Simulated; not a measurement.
# SrCoO3, relaxed

Wanted: the geometry at rest of SrCoO3 (a borrowed structure type, volume estimated), relaxing cell and atoms, and its electronic structure there.

Program: an electronic-structure code. Level of theory: DFT, PBE, spin-orbit coupling, plane waves, PAW. These are calculated values, not measurements.

**Experimental background.**

From “Control of Oxygen Vacancy Ordering in Brownmillerite Thin Films via Ionic Liquid Gating”, 2022, pmc:9047007, for a bulk crystal of SrCoO3: lattice constant a 3.836 Å.

How close the calculation comes is told below.

## Step 1: The cell

The structure is cubic, space group Pm-3m (No. 221). Conventional cell: a = 3.778 Å, b = 3.778 Å, c = 3.778 Å, α = 90.00°, β = 90.00°, γ = 90.00°. Around O (site symmetry 4/mmm) lie 2 Co at 1.89 Å and 4 Sr at 2.67 Å. Co (site symmetry m-3m) is surrounded by 6 O at 1.89 Å. Sr (site symmetry m-3m) has 12 O at 2.67 Å as nearest neighbours.

Its coordinates follow in the input file.

It starts from an earlier solution of the starting cell (checkpoint.read).

## Step 2: The relaxation

File input.yaml:

```yaml
crystal:
  lattice:
    - [3.778386, 0.0, 0.0]
    - [0.0, 3.778386, 0.0]
    - [0.0, 0.0, 3.778386]
  atoms:
    - { symbol: O, position: [0.5, 0.0, 0.0] }
    - { symbol: O, position: [0.0, 0.5, 0.0] }
    - { symbol: O, position: [0.0, 0.0, 0.5] }
    - { symbol: Co, position: [0.0, 0.0, 0.0], spin: 3, spin_axis: [0.0, 0.0, 1.0] }
    - { symbol: Sr, position: [0.5, 0.5, 0.5] }
kpoints:
  mp_grid: { grid: [6, 6, 6], shift: [0, 0, 0] }
magnetization:
  noncollinear: true
  spin_orbit: true
scf:
  occupations: { method: fermi_dirac }
  lower_state_search: "off"
hamiltonian:
  pseudopotentials: { kind: paw_fr }
  xc: pbe
basis:
  ecutwfc: 420
  fft_grid_basis: typed
relax:
  max_steps: 60
  cell: { p_target: 0.0 }
output:
  forces: true
  stress: true
  eigenvalues: true
  bader: true
  populations: true
  elf: true
  write_potential: true
  volumetric_format: npy
  dos:
    e_range: [-12, 8]
    de: 0.05
    projected: { site_lists: { Co: [Co], O: [O], Sr: [Sr] } }
    method: { smearing: { sigma: 0.1, scheme: gaussian } }
checkpoint:
  read: saved_state
```

Command:

```
dft run input.yaml --threads 2 --pin off --max-ram 2560MiB --backend cpu --events-out ev --progress --plain --runs-dir out
```

Output, shortened:

```text
Warning: checkpoint.read: basis.xc_grid differs: saved 1, current 2 (points along each axis for each point of the dense box; where the key is left out runs that use forces, runs that use the stress, dielectric runs by a finite field, finite-displacement phonons, runs of [...]
Warning: RAYON_NUM_THREADS=2 ignored (pool sized by the plan → 2); use --threads N
[...]
Pseudopotentials: kind: paw_fr
Pseudopotential: O, paw_fr, valence charge 6, recommended cutoff 420 eV (normal), O.paw#standard-fr
Pseudopotential: Co, paw_fr, valence charge 17, recommended cutoff 420 eV (normal), Co.paw#standard-fr
Pseudopotential: Sr, paw_fr, valence charge 10, recommended cutoff 420 eV (normal), Sr.paw#standard-fr
Functional definition: PBE
[...]
Crystal: 5 atoms, lattice volume = 53.941 Å³
Basis set: ecut = 420 eV, 1021 PW (Γ), exchange–correlation on 54×54×54 points (8 copies of the dense FFT grid, shifted against one another)
Bands: 56, of which v1, the nominal top of the filled ones, is band 45 counted from 1 (44 counted from 0)
Symmetry: 8 space group operations + 8 with time reversal
Magnetic group: BNS 123.345 (UNI 1005), of the structure as read, at distance tolerance 3.8e-5 Å
k-points: 40 of 216 (time reversal used)
Projection manifold: j_resolved (fully-relativistic pseudo-atomic orbitals)
[...]
Starting moments: Σ|m| = 3 μB on 1 of 5 sites; this step starts from the density that it was given
[...]
SCF iter   1: F=—  HF=-10374.469057 eV  |F-HF|=—  |Δ(HF+E_count)|=         —  Δρ=1.96e-2  dr2=1.23e-2  dr2_m=5.71e-3  ethr=2.87e-5  |M|=2.11e0 ∫|m|=2.18e0 μB  |m|>n=1.3e-5 m-floor=1.3e-5 τ_xc=2.8e-3 mc-row=1.3e-5  β_m=0.30  ⟨swp⟩=2.3  Hψ=15546  notcnv=0
[...]
spin=Noncollinear: Kerker preconditioning applied to the charge; magnetization (m_x, m_y, m_z) channels mix plain (no charge-response kernel on spin).
[...]
spin-set hold released at iteration 6 (site moments contracting): the magnetisation degrees of freedom join the quasi-Newton model from the next iteration; the mixer history was flushed
[...]
relax step   1: F+E_penalty+E_count = -10374.60474613 eV  Δ(F+E_penalty+E_count) = +0.000e0 eV  max|allowed force component| = 5.508e-18 eV/Å  Δτ_max = 0.0000 Å  P = +6.280 GPa  Ω = 53.941 Å³  (14 SCF iters, dr2 threshold 1.00e-7 eV, accepted)
[...]
relax step   2: F+E_penalty+E_count = -10374.63244554 eV  Δ(F+E_penalty+E_count) = -2.770e-2 eV  max|allowed force component| = 1.865e-18 eV/Å  Δτ_max = 0.0000 Å  P = +2.332 GPa  Ω = 55.198 Å³  energy of the carried Pulay correction = -5.756e-3 eV  (12 SCF iters, dr2 threshold 5.00e-7 eV, accepted)
[...]
Projection manifold: j_resolved (fully-relativistic pseudo-atomic orbitals)
[...]
spin=Noncollinear: Kerker preconditioning applied to the charge; magnetization (m_x, m_y, m_z) channels mix plain (no charge-response kernel on spin).
[...]
SCF iter   4: F=—  HF=-10374.634665 eV  |F-HF|=—  |Δ(HF+E_count)|=   5.15e-5  Δρ=2.25e-3  dr2=1.02e-4  dr2_m=6.49e-4  ethr=2.76e-7  |M|=2.33e0 ∫|m|=2.38e0 μB  |m|>n=0.0e0 m-floor=0.0e0 τ_xc=1.3e-3 mc-row=0.0e0  β_m=0.05  ⟨swp⟩=1.8  Hψ=2376  notcnv=0
```

## Step 3: The output, continued

Output, continued:

```text
SCF iter   5: F=—  HF=-10374.634723 eV  |F-HF|=—  |Δ(HF+E_count)|=   5.81e-5  Δρ=1.80e-3  dr2=1.28e-4  dr2_m=4.14e-4  ethr=2.26e-7  |M|=2.34e0 ∫|m|=2.39e0 μB  |m|>n=0.0e0 m-floor=0.0e0 τ_xc=1.3e-3 mc-row=0.0e0  β_m=0.18  ⟨swp⟩=2.0  Hψ=3061  notcnv=0
SCF iter   6: F=—  HF=-10374.634848 eV  |F-HF|=—  |Δ(HF+E_count)|=   1.24e-4  Δρ=8.53e-4  dr2=1.11e-4  dr2_m=9.34e-5  ethr=2.26e-7  |M|=2.35e0 ∫|m|=2.40e0 μB  |m|>n=0.0e0 m-floor=0.0e0 τ_xc=1.4e-3 mc-row=0.0e0  β_m=0.71  ⟨swp⟩=2.0  Hψ=4046  notcnv=0
SCF iter   7: F=—  HF=-10374.634890 eV  |F-HF|=—  |Δ(HF+E_count)|=   4.28e-5  Δρ=3.95e-4  dr2=7.54e-5  dr2_m=1.25e-5  ethr=2.26e-7  |M|=2.37e0 ∫|m|=2.42e0 μB  |m|>n=0.0e0 m-floor=0.0e0 τ_xc=1.4e-3 mc-row=0.0e0  β_m=0.80  ⟨swp⟩=2.0  Hψ=3857  notcnv=0
SCF iter   8: F=—  HF=-10374.634892 eV  |F-HF|=—  |Δ(HF+E_count)|=   1.87e-6  Δρ=2.09e-4  dr2=1.90e-5  dr2_m=1.12e-6  ethr=1.67e-7  |M|=2.37e0 ∫|m|=2.42e0 μB  |m|>n=0.0e0 m-floor=0.0e0 τ_xc=1.4e-3 mc-row=0.0e0  β_m=0.90  ⟨swp⟩=1.8  Hψ=2598  notcnv=0
SCF iter   9: F=—  HF=-10374.634891 eV  |F-HF|=—  |Δ(HF+E_count)|=   8.46e-7  Δρ=4.88e-5  dr2=1.41e-6  dr2_m=1.78e-7  ethr=4.23e-8  |M|=2.37e0 ∫|m|=2.42e0 μB  |m|>n=0.0e0 m-floor=0.0e0 τ_xc=1.5e-3 mc-row=0.0e0  β_m=0.76  ⟨swp⟩=1.0  Hψ=2240  notcnv=0
SCF iter  10: F=—  HF=-10374.634891 eV  |F-HF|=—  |Δ(HF+E_count)|=   5.71e-8  Δρ=4.10e-5  dr2=8.08e-7  dr2_m=1.98e-7  ethr=1.11e-9  |M|=2.37e0 ∫|m|=2.42e0 μB  |m|>n=0.0e0 m-floor=0.0e0 τ_xc=1.5e-3 mc-row=0.0e0  β_m=0.71  ⟨swp⟩=11.0  Hψ=17275  notcnv=0
SCF iter  11: F=—  HF=-10374.634891 eV  |F-HF|=—  |Δ(HF+E_count)|=   1.06e-8  Δρ=3.96e-5  dr2=6.91e-7  dr2_m=8.73e-8  ethr=1.11e-9  |M|=2.37e0 ∫|m|=2.42e0 μB  |m|>n=0.0e0 m-floor=0.0e0 τ_xc=1.5e-3 mc-row=0.0e0  β_m=0.86  ⟨swp⟩=9.7  Hψ=15231  notcnv=0
SCF iter  12: F=-10374.634891 eV  HF=-10374.634891 eV  |F-HF|=5.44e-8  |Δ(HF+E_count)|=   4.73e-8  Δρ=1.16e-5  dr2=6.44e-8  dr2_m=6.57e-9  ethr=1.11e-9  |M|=2.37e0 ∫|m|=2.42e0 μB  |m|>n=0.0e0 m-floor=0.0e0 τ_xc=1.5e-3 mc-row=0.0e0  ⟨swp⟩=7.3  Hψ=14776  notcnv=0
SCF 3 converged in 12 iterations: F = -10374.634891 eV  dr2 = 6.44e-8
relax step   3: F+E_penalty+E_count = -10374.63489128 eV  Δ(F+E_penalty+E_count) = -2.446e-3 eV  max|allowed force component| = 2.862e-18 eV/Å  Δτ_max = 0.0000 Å  P = +0.153 GPa  Ω = 55.968 Å³  energy of the carried Pulay correction = -9.219e-3 eV  (12 SCF iters, dr2 threshold 5.00e-7 eV, accepted)
[... 14 lines left out ...]
relax step   4: F+E_penalty+E_count = -10374.63467372 eV  Δ(F+E_penalty+E_count) = +2.176e-4 eV  max|allowed force component| = 2.949e-18 eV/Å  Δτ_max = 0.0000 Å  P = +0.006 GPa  Ω = 56.023 Å³  energy of the carried Pulay correction = -9.465e-3 eV  (8 SCF iters, dr2 threshold 6.91e-8 eV, accepted)
[... 14 lines left out ...]
relax step   5: F+E_penalty+E_count = -10374.63466368 eV  Δ(F+E_penalty+E_count) = +1.004e-5 eV  max|allowed force component| = 3.253e-18 eV/Å  Δτ_max = 0.0000 Å  P = -0.001 GPa  Ω = 56.026 Å³  energy of the carried Pulay correction = -9.475e-3 eV  (8 SCF iters, accepted)
[... 23 lines left out ...]
relax step   6: F+E_penalty+E_count = -10374.63325904 eV  Δ(F+E_penalty+E_count) = +1.405e-3 eV  max|allowed force component| = 3.296e-18 eV/Å  Δτ_max = 0.0000 Å  P = +0.032 GPa  Ω = 56.022 Å³  energy of the carried Pulay correction = -9.461e-3 eV  (15 SCF iters, rejected (line search))
[... 8 lines left out ...]
relax step   7: F+E_penalty+E_count = -10374.63466368 eV  Δ(F+E_penalty+E_count) = -1.819e-11 eV  max|allowed force component| = 2.168e-18 eV/Å  Δτ_max = 0.0000 Å  P = -0.001 GPa  Ω = 56.026 Å³  energy of the carried Pulay correction = -9.475e-3 eV  (3 SCF iters, accepted)
[... 15 lines left out ...]
relax step   8: F+E_penalty+E_count = -10374.64599815 eV  Δ(F+E_penalty+E_count) = -1.133e-2 eV  max|allowed force component| = 1.648e-18 eV/Å  Δτ_max = 0.0000 Å  P = +0.335 GPa  Ω = 56.026 Å³  stress off target by 3.45e-1 GPa  SCF on the basis re-selected at this cell (its energy is not comparable with the rows above)  (10 SCF iters)
[... 16 lines left out ...]
relax step   9: F+E_penalty+E_count = -10374.64558354 eV  Δ(F+E_penalty+E_count) = +4.146e-4 eV  max|allowed force component| = 3.166e-18 eV/Å  Δτ_max = 0.0000 Å  P = +0.018 GPa  Ω = 56.150 Å³  energy of the carried Pulay correction = -5.516e-4 eV  (9 SCF iters, dr2 threshold 2.98e-7 eV, accepted)
Projection manifold: j_resolved (fully-relativistic pseudo-atomic orbitals)
iter 1 solved again at ethr=8.70e-7 eV; its pass at ethr=3.10e-3 eV (dr2=3.92e-4 eV) is discarded
SCF iter   1: F=—  HF=-10374.646002 eV  |F-HF|=—  |Δ(HF+E_count)|=         —  Δρ=1.55e-5  dr2=3.86e-8  dr2_m=1.41e-9  ethr=8.70e-7  |M|=2.39e0 ∫|m|=2.44e0 μB  |m|>n=0.0e0 m-floor=0.0e0 τ_xc=1.5e-3 mc-row=0.0e0  β_m=0.30  ⟨swp⟩=3.3  Hψ=17817  notcnv=0
eigensolver tolerance schedule: the retry pair's looser diagonalisation over-reported the residual by 10141.92 of it (diagonalisation noise at an unbounded share of the residual, at the tolerance the schedule requests for it); recorded, not acted on — ethr = c·dr2/N_el stays at c = 1.0e-1
preconditioner: auto → Kerker (q_TF=auto, 2.629 Å⁻¹)  [metal: Δε(μ)=0.006 eV  Ē_g=12.193 eV  σ=0.100 eV  W_gap=0.02  n_scr=18 (ndim 8)  ℏωp=29.3 eV  f_vac=0.002  D(μ)=4.25/eV (n_scr^D=56)]
spin=Noncollinear: Kerker preconditioning applied to the charge; magnetization (m_x, m_y, m_z) channels mix plain (no charge-response kernel on spin).
SCF iter   2: F=—  HF=-10374.646002 eV  |F-HF|=—  |Δ(HF+E_count)|=   7.81e-7  Δρ=1.55e-5  dr2=4.29e-8  dr2_m=5.14e-9  ethr=8.58e-11  |M|=2.39e0 ∫|m|=2.44e0 μB  |m|>n=0.0e0 m-floor=0.0e0 τ_xc=1.5e-3 mc-row=0.0e0  β_m=0.30  ⟨swp⟩=4.0  Hψ=6537  notcnv=0
SCF iter   3: F=—  HF=-10374.646002 eV  |F-HF|=—  |Δ(HF+E_count)|=   8.10e-9  Δρ=8.00e-6  dr2=1.04e-8  dr2_m=3.97e-10  ethr=8.58e-11  |M|=2.39e0 ∫|m|=2.44e0 μB  |m|>n=0.0e0 m-floor=0.0e0 τ_xc=1.5e-3 mc-row=0.0e0  β_m=0.36  ⟨swp⟩=1.8  Hψ=2706  notcnv=0
SCF iter   4: F=—  HF=-10374.646002 eV  |F-HF|=—  |Δ(HF+E_count)|=   9.37e-9  Δρ=4.66e-6  dr2=5.51e-9  dr2_m=1.68e-9  ethr=2.32e-11  |M|=2.39e0 ∫|m|=2.44e0 μB  |m|>n=0.0e0 m-floor=0.0e0 τ_xc=1.5e-3 mc-row=0.0e0  β_m=0.45  ⟨swp⟩=2.3  Hψ=3943  notcnv=0
SCF iter   5: F=—  HF=-10374.646002 eV  |F-HF|=—  |Δ(HF+E_count)|=   2.03e-9  Δρ=3.14e-6  dr2=2.71e-9  dr2_m=1.27e-9  ethr=1.22e-11  |M|=2.39e0 ∫|m|=2.44e0 μB  |m|>n=0.0e0 m-floor=0.0e0 τ_xc=1.5e-3 mc-row=0.0e0  β_m=0.73  ⟨swp⟩=2.0  Hψ=4028  notcnv=0
SCF iter   6: F=—  HF=-10374.646002 eV  |F-HF|=—  |Δ(HF+E_count)|=  6.00e-11  Δρ=1.53e-6  dr2=1.18e-9  dr2_m=2.72e-10  ethr=6.03e-12  |M|=2.39e0 ∫|m|=2.44e0 μB  |m|>n=0.0e0 m-floor=0.0e0 τ_xc=1.5e-3 mc-row=0.0e0  β_m=0.70  ⟨swp⟩=2.4  Hψ=3278  notcnv=0
SCF iter   7: F=—  HF=-10374.646002 eV  |F-HF|=—  |Δ(HF+E_count)|=  1.06e-10  Δρ=7.62e-7  dr2=3.10e-10  dr2_m=7.98e-12  ethr=2.63e-12  |M|=2.39e0 ∫|m|=2.44e0 μB  |m|>n=0.0e0 m-floor=0.0e0 τ_xc=1.5e-3 mc-row=0.0e0  β_m=0.78  ⟨swp⟩=2.0  Hψ=2989  notcnv=0
SCF iter   8: F=-10374.646002 eV  HF=-10374.646002 eV  |F-HF|=2.55e-11  |Δ(HF+E_count)|=  3.64e-12  Δρ=4.41e-7  dr2=4.01e-11  dr2_m=2.50e-11  ethr=1.00e-12  |M|=2.39e0 ∫|m|=2.44e0 μB  |m|>n=0.0e0 m-floor=0.0e0 τ_xc=1.5e-3 mc-row=0.0e0  ⟨swp⟩=6.7  Hψ=10900  notcnv=0
SCF 10 converged in 8 iterations: F = -10374.646002 eV  dr2 = 4.01e-11
relax step  10: F+E_penalty+E_count = -10374.64600167 eV  Δ(F+E_penalty+E_count) = -4.181e-4 eV  max|allowed force component| = 3.296e-18 eV/Å  Δτ_max = 0.0000 Å  P = +0.023 GPa  Ω = 56.150 Å³  stress off target by 2.45e-2 GPa  SCF on the basis re-selected at this cell (its energy is not comparable with the rows above)  (8 SCF iters)
basis re-selected at this cell: Δ(F+E_penalty+E_count) = -4.181e-4 eV, ΔP = +0.006 GPa vs the last step (what re-selecting the basis moved, of the pressure what is left beyond the Pulay correction that the steps carried, after the strain that the cell walked since its last selection, with what the two solves' SCF thresholds leave and, on support functions, any second-order correction that the steps lacked; it is no measure of the basis error at this ecutwfc). This SCF's stress stands 2.45e-2 GPa from its target on what of the cell is left free (relax.cell.stress_tol is 5.00e-2 GPa) and its largest allowed force component is 3.30e-18 eV/Å (relax.f_tol is 1.00e-2 eV/Å): within both
SCF converged after 8 iterations
Magnetization: |M| = 2.3933 μB,  M = (+0.0000, -0.0000, +2.3933) μB
Absolute magnetization: 2.4414 μB (∫|m|, with the PAW one-centre terms)
  site 0: m = (-0.0000, +0.0000, +0.1630) μB, |m| = 0.1630 μB  (R = 0.79 Å)
  site 1: m = (-0.0000, -0.0000, +0.1630) μB, |m| = 0.1630 μB  (R = 0.79 Å)
  site 2: m = (-0.0000, -0.0000, +0.1624) μB, |m| = 0.1624 μB  (R = 0.79 Å)
  site 3: m = (+0.0000, +0.0000, +1.7118) μB, |m| = 1.7118 μB  (R = 0.79 Å)
  site 4: m = (+0.0000, +0.0000, +0.0092) μB, |m| = 0.0092 μB  (R = 1.12 Å)
Free energy (F): -10374.646002 eV
Harris-Foulkes:  -10374.646002 eV  (|F-HF|=2.55e-11)
Internal energy: -10374.510291 eV  (E = F + TS)
E sigma→0 (E₀):  -10374.578147 eV
Entropy (-TS):   -0.135710 eV (-27.142 meV/atom)
Fermi energy:    10.618826 eV
--- Per-component energies (eV) ---
  E_band       = -400.488341
  E_kinetic    = 1217.245835
  E_local      = -5360.099791  (includes V_loc(G=0)·N_el)
  E_nonlocal   = 794.331958
  E_hartree    = 2108.568852
  E_xc         = -553.632355
  E_vxc        = -649.729283  (∫ρ·V_xc dr)
  E_paw        = -4675.681791  (= ΣΔE_a)
  E_vpaw       = -619.382379  (= ΣTr[D̂ρ^β])
  E_aug_tail   = 0.007252  (compensation charges beyond the density's cutoff)
  E_ewald      = -3905.250251
  E_smearing   = -0.135710  (= −TS)
  E_closure    = -0.000000  (closes the sum)
  Σ components = -10374.646002   (vs F -10374.646002, Δ=0.00e0)
--- Forces (eV/Å), atoms counted from 1 ---
  atom   1  O     -0.00000000     0.00000000     0.00000000
  atom   2  O      0.00000000     0.00000000    -0.00000000
  atom   3  O     -0.00000000     0.00000000    -0.00000000
  atom   4  Co    -0.00000000    -0.00000000    -0.00000000
  atom   5  Sr    -0.00000000     0.00000000    -0.00000000
  max |Σ_I F_I| component: 5.20e-18 eV/Å
--- Stress (GPa, compression-positive) ---
        0.022570       0.000000       0.000000
        0.000000       0.022570       0.000000
        0.000000       0.000000       0.024471
  P = ⅓ Tr σ = 0.0232 GPa (0.232 kbar)
--- Band table (eV; the first three rows and the last of 40) ---
  k-point 0: bands = ["-86.8515", "-84.6582", "-50.9435", "-50.4651", "-49.4507", "-48.1499", "-47.6780", "-47.3191", "-22.1149", "-22.1052", "-8.0584", "-7.7974", "-6.4937", "-6.4893", "-6.1799", "-6.1764", "-4.8969", "-4.8931", "-3.7759", "-3.7723", "-3.7681", "-3.7632", "6.0802", "6.1083", "6.1497", "6.2690", "6.2973", "6.3167", "7.2686", "7.2983", "7.3450", "8.4324", "8.4510", "8.7936", "8.7961", "8.8047", "9.1436", "9.1594", "9.1663", "9.1698", "9.1776", "9.2054", "9.5147", "9.5388", "9.5674", "9.8036", "9.8284", "9.8485", "10.3010", "10.3024", "15.9454", "15.9488", "16.0188", "16.0224", "16.9457", "17.1027"]
  k-point 1: bands = ["-86.8516", "-84.6583", "-50.9435", "-50.4653", "-49.4507", "-48.1500", "-47.6783", "-47.3191", "-22.1069", "-22.0974", "-8.0461", "-7.7907", "-6.6009", "-6.4829", "-6.3052", "-6.1688", "-4.8202", "-4.8166", "-3.7558", "-3.7435", "-3.6608", "-3.6444", "5.5139", "5.8831", "6.0816", "6.1309", "6.2668", "6.3187", "7.0248", "7.0872", "7.3037", "8.2112", "8.3496", "8.3663", "8.4642", "8.5779", "8.9228", "8.9252", "8.9466", "8.9479", "9.1697", "9.4661", "9.5070", "9.5419", "9.5894", "10.0054", "10.1923", "10.2409", "10.3056", "11.2157", "16.4145", "16.4166", "16.4886", "16.5095", "17.5843", "17.7519"]
  k-point 2: bands = ["-86.8516", "-84.6583", "-50.9435", "-50.4656", "-49.4506", "-48.1501", "-47.6788", "-47.3191", "-22.0908", "-22.0815", "-8.0564", "-7.8140", "-6.7262", "-6.4611", "-6.4429", "-6.1463", "-4.7208", "-4.7154", "-3.7150", "-3.7035", "-3.4533", "-3.4205", "4.6411", "5.2250", "6.0833", "6.1254", "6.2966", "6.3311", "6.5915", "6.6447", "7.3135", "7.6780", "7.7158", "7.7333", "8.1130", "8.1726", "8.4636", "8.5085", "9.0105", "9.0401", "9.1870", "9.3493", "9.3812", "9.6853", "9.7420", "10.3101", "10.6755", "10.8111", "10.8328", "12.0483", "17.3657", "17.4914", "17.4933", "17.5784", "18.7727", "18.8033"]
  k-point 39: bands = ["-86.8516", "-84.6583", "-50.9441", "-50.4657", "-49.4514", "-48.1508", "-47.6789", "-47.3200", "-22.0311", "-22.0225", "-6.7216", "-6.7107", "-6.7096", "-6.4365", "-6.4255", "-6.4255", "-5.1726", "-5.1670", "-4.1128", "-4.1057", "-4.0989", "-4.0926", "3.5647", "3.7083", "4.4887", "4.4944", "5.3583", "5.3632", "5.5017", "5.5102", "5.5349", "6.2932", "6.3166", "6.3480", "9.6363", "9.6453", "9.6603", "9.9564", "9.9611", "9.9695", "10.3645", "10.3705", "10.3772", "11.1190", "11.1451", "11.1685", "13.1822", "13.1841", "14.3184", "14.3205", "17.5651", "17.5727", "17.5773", "17.6150", "17.6274", "17.6327"]
--- Relaxed structure (8 steps of the walk, 7 accepted, 2 SCFs on fresh bases) ---
  F+E_penalty+E_count = -10374.64600167 eV   max|allowed force component| = 3.296e-18 eV/Å   (the final SCF, on the basis selected at the relaxed cell)
  cell:  # Å, volume = 56.1503 Å³
    - [3.8287573482698916, 9.479186445030926e-35, 0.0]
    - [9.479186445030926e-35, 3.8287573482698916, 0.0]
    - [0.0, 0.0, 3.8303319842468477]
  atoms:
    - { symbol: O, position: [0.49999999999999994, -4.5795418583765905e-37, 0.0] }
    - { symbol: O, position: [4.818474477074494e-36, 0.49999999999999994, 0.0] }
    - { symbol: O, position: [6.411358601727219e-36, 1.0353746810242713e-36, 0.5] }
    - { symbol: Co, position: [1.6327062277690436e-36, 7.367089076518855e-37, 0.0] }
    - { symbol: Sr, position: [0.49999999999999994, 0.49999999999999994, 0.5] }
--- Löwdin populations: 5 sites ---
  site symbol       q [e]
     0      O      6.8821
     1      O      6.8821
     2      O      6.8831
     3     Co     15.7122
     4     Sr      8.2904
  spilling = 0.007779 (of n_electrons = 45.000000)
--- Bader charges: 5 sites ---
  site symbol  charge [e]  shift [e]  m_x [muB]  m_y [muB]  m_z [muB]
     0      O     -1.0519     0.0013     0.0000     0.0000     0.1926
     1      O     -1.0519     0.0013     0.0000     0.0000     0.1926
     2      O     -1.0527     0.0012     0.0000     0.0000     0.1918
     3     Co      1.5576     0.0038     0.0000     0.0000     1.8000
     4     Sr      1.5989     0.0000     0.0000     0.0000     0.0164
  estimated error of the sums over rays = 3.6e-4 e
```

Run time: 5.2 min. Hardware: 2 threads of Arm Neoverse V2, shared host; peak memory 0.65 GiB.

Step by step:

| step | energy from step 1 (eV/cell) | largest force component (eV/Å) | pressure (GPa) | volume (Å³) |
| --- | --- | --- | --- | --- |
| 1 | 0.0000 | 0.0000 | 6.28 | 53.94 |
| 2 | -0.0277 | 0.0000 | 2.33 | 55.20 |
| 3 | -0.0301 | 0.0000 | 0.15 | 55.97 |
| 4 | -0.0299 | 0.0000 | 0.01 | 56.02 |
| 5 | -0.0299 | 0.0000 | 0.00 | 56.03 |
| 6x | -0.0285 | 0.0000 | 0.03 | 56.02 |
| 7 | -0.0299 | 0.0000 | 0.00 | 56.03 |
| 8 | -0.0413 | 0.0000 | 0.34 | 56.03 |
| 9 | -0.0408 | 0.0000 | 0.02 | 56.15 |
| 10 | -0.0413 | 0.0000 | 0.02 | 56.15 |

Step 1 is the start. Steps 8, 10 repeat the geometry before on a plane-wave basis chosen anew for that cell, so the energy can jump there without any move; the table keeps such jumps. 1 step was tried and not accepted (marked x).

| input's cell | before | after | change |
| --- | --- | --- | --- |
| a (Å) | 3.778 | 3.829 | +1.3 % |
| b (Å) | 3.778 | 3.829 | +1.3 % |
| c (Å) | 3.778 | 3.830 | +1.4 % |
| volume (Å³/atom) | 10.79 | 11.23 | +4.1 % |

## Step 4: States by energy

Counts of states in windows (eV from the Fermi level; Gaussian smearing of 0.1 eV), total and projected:

| from | to | total | Co d | O p |
| --- | --- | --- | --- | --- |
| -7.0 | -6.0 | 1.11 | 0.27 | 0.70 |
| -6.0 | -5.0 | 2.82 | 1.05 | 1.62 |
| -5.0 | -4.0 | 4.91 | 1.64 | 3.06 |
| -4.0 | -3.0 | 2.25 | 1.05 | 1.13 |
| -3.0 | -2.0 | 2.63 | 0.63 | 1.84 |
| -2.0 | -1.0 | 5.95 | 1.34 | 4.37 |
| -1.0 | 0.0 | 3.02 | 0.89 | 2.05 |
| 0.0 | 1.0 | 3.08 | 1.82 | 1.14 |
| 1.0 | 2.0 | 1.07 | 0.54 | 0.47 |
| 2.0 | 3.0 | 0.83 | 0.39 | 0.41 |
| 3.0 | 4.0 | 0.32 | 0.16 | 0.16 |
| 4.0 | 5.0 | 0.00 | 0.00 | 0.00 |

(Continued in part 2 of 2.)
